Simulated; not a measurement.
**¹⁷O NMR of the central transition in P₂O₃**

Cell: a structure deposited in the COD, ions relaxed with r2SCAN at fixed cell.

```
P O
1.0
     6.43000    0.00000    0.00000
     0.00000    7.88700    0.00000
    -1.87878    0.00000    6.54779
P O
8 12
Direct
  0.74250 0.25000 0.48798
  0.25750 0.75000 0.51202
  0.35573 0.25000 0.64361
  0.64427 0.75000 0.35639
  0.74830 0.43686 0.86489
  0.25170 0.93686 0.13511
  0.25170 0.56314 0.13511
  0.74830 0.06314 0.86489
  0.81710 0.25000 0.96976
  0.18290 0.75000 0.03024
  0.48286 0.41027 0.78160
  0.51714 0.91027 0.21840
  0.51714 0.58973 0.21840
  0.48286 0.08973 0.78160
  0.81248 0.41050 0.64866
  0.18752 0.91050 0.35134
  0.18752 0.58950 0.35134
  0.81248 0.08950 0.64866
  0.47777 0.25000 0.45995
  0.52223 0.75000 0.54005
```

Atoms are numbered from 1 in the order listed; like atoms form one site, named after its first atom.

Computed with an electronic-structure code: DFT, r2SCAN, plane waves and PAW, scalar-relativistic, 500 eV cutoff, Γ-centred 4×3×4 k-points, Fermi–Dirac smearing 0.01 eV.

¹⁷O has I = 5/2 and Q = -25.58 mb (Pyykkö 2018); at 11.7 T its Larmor frequency is ν₀ = 67.6 MHz. Only the quadrupole interaction is simulated: positions count from each site's isotropic chemical shift, and shift anisotropy, dipolar and J coupling are left out.

Question: Give C_Q, η, the quadrupolar product P_Q = |C_Q|(1 + η²/3)^½, the second-order isotropic shift and the breadth of the pattern (static powder) for each O site.

Answer: 

```tsv
site	first shell	C_Q (MHz)	η	P_Q (MHz)	δ_QIS (ppm)	breadth (kHz)
O9	2 P at 1.64 Å, angle 127°	-7.55	0.41	7.76	-79.2	36.1
O11	2 P at 1.65–1.66 Å, angle 126°	-7.40	0.46	7.65	-77.0	35.7
O15	2 P at 1.65 Å, angle 127°	-7.43	0.44	7.67	-77.4	35.7
O19	2 P at 1.65–1.66 Å, angle 127°	-7.45	0.46	7.71	-78.1	36.3
```

δ_QIS = −(ν_Q²/30ν₀²)[I(I+1) − 3/4](1 + η²/3) × 10⁶ ppm with ν_Q = 3|C_Q|/[2I(2I−1)]; it falls as 1/B₀² in ppm, and the breadth as 1/B₀ in kHz.

At O9, O11, O15 and O19 V_zz runs parallel to the line that joins its two neighbours (within 1°) in each case.

The relaxation (6 steps) took 3.5 min of wall time (13 min of CPU time) and 2 GiB at its peak, on 4 threads of Arm Neoverse N1 (aarch64; 36 cores open to the job, memory cap 8.0 GiB, no GPU), a shared host with a load of 0.8 a core.
